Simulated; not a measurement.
**What strain does to WN2 (P-6m2)**

WN2 (P-6m2) from a database of computed structures, relaxed with r2SCAN. Space group P-6m2 (No. 187), hexagonal; conventional cell a = 2.910 Å, c = 3.893 Å, 9.52 Å³ an atom. Around W lie 6 N at 2.09 Å and 6 W at 2.91 Å; around N lie 1 N at 1.42 Å and 3 W at 2.09 Å.

The axes x, y and z are those of this cell:
```xyz
3
Lattice="2.9100 0.0000 0.0000 -1.4550 2.5202 0.0000 0.0000 0.0000 3.8928" Properties=species:S:1:pos:R:3 pbc="T T T"
W     1.4550    0.8401    1.9464
N     0.0000    0.0000    3.1845
N     0.0000    0.0000    0.7083
```

Unstrained: PBE gives an indirect gap of 1.119 eV, from H to k = (0.267, 0.267, 1/2); the least direct gap is 1.407 eV at k = (0.300, 0.300, 1/2). r2SCAN gives an indirect gap of 1.245 eV, from H to k = (0.268, 0.268, -1/2); the least direct gap is 1.542 eV at k = (0.300, 0.300, 1/2). HSE06 gives an indirect gap of 1.656 eV, from H to k = (0.268, 0.268, -1/2); the least direct gap is 1.992 eV at k = (0.300, 0.300, 1/2). Meshes: PBE 12×12×6, r2SCAN 12×12×6, HSE06 9×9×4. Strains are changes of length per length. After each strain the atoms were relaxed again with r2SCAN within the symmetry that the strain leaves, so tilts or polar shifts that break it weren't tested; points keep the names that they have in the unstrained zone. No spin polarisation and no zero-point or thermal motion.

Changes of the least gap in eV (an overlap counts as a negative gap):
```tsv
strain	volume change (%)	space group	PBE	r2SCAN	HSE06	energy rise, r2SCAN (meV/atom)
epitaxial +4.71 % in the xy plane, free normal strain -1.70 %	+7.8	P-6m2	–	-0.414	-0.598	87.7
isotropic -0.96 % on every length	-2.9	P-6m2	–	+0.095	+0.041	9.8
```

Epitaxial +4.71 % in the xy plane, free normal strain -1.70 %. HSE06: the gap goes from 1.656 to 1.058 eV (-0.598 eV); the edges go from H → (0.268, 0.268, -1/2) to H → K. Stress change with r2SCAN, compression positive: xx -28.90, yy -28.90, zz -0.06 GPa.

Isotropic -0.96 % on every length. HSE06: the gap goes from 1.656 to 1.697 eV (+0.041 eV); the edges go from H → (0.268, 0.268, -1/2) to H → K. Stress change with r2SCAN, compression positive: xx +10.45, yy +10.45, zz +14.75 GPa.

Spin-orbit coupling is left out, which matters wherever the heavy atoms make up the band edges.

Where an edge lies off the special points, it is a point of the mesh or the k point where a search put PBE's edge or least direct gap, reused for the other functionals, whose own edges may lie a little apart.

Coordinates of k points refer to the reciprocal vectors of the primitive cell of the runs.

The meshes of the hybrids are coarse, so their gaps aren't converged to the digits shown.

Cost: 10 timed runs behind this (inputs of 3 atoms) took 1.4 to 64 s of wall time each (median 8.6 s), on 2 to 4 threads of Arm Neoverse N1 or Intel Xeon 6975P-C (Granite Rapids). Among them: PBE band structure, 1.4 s on 2 threads; r2SCAN single point (3 runs), 2.5 to 5.7 s each on 2 to 4 threads; PBE relaxation, 7.1 s on 2 threads; r2SCAN relaxation, 10 s on 2 threads; HSE06 single point (3 runs), 36 to 64 s each on 2 to 4 threads. Launch command of the longest: `dft run input.yaml --threads 4 --pin off --max-ram 3686MiB --backend cpu --events-out ev --progress --plain --runs-dir out`. Each time covers all that its run computed. The hosts were shared, so the times are rough. The program was a development build.
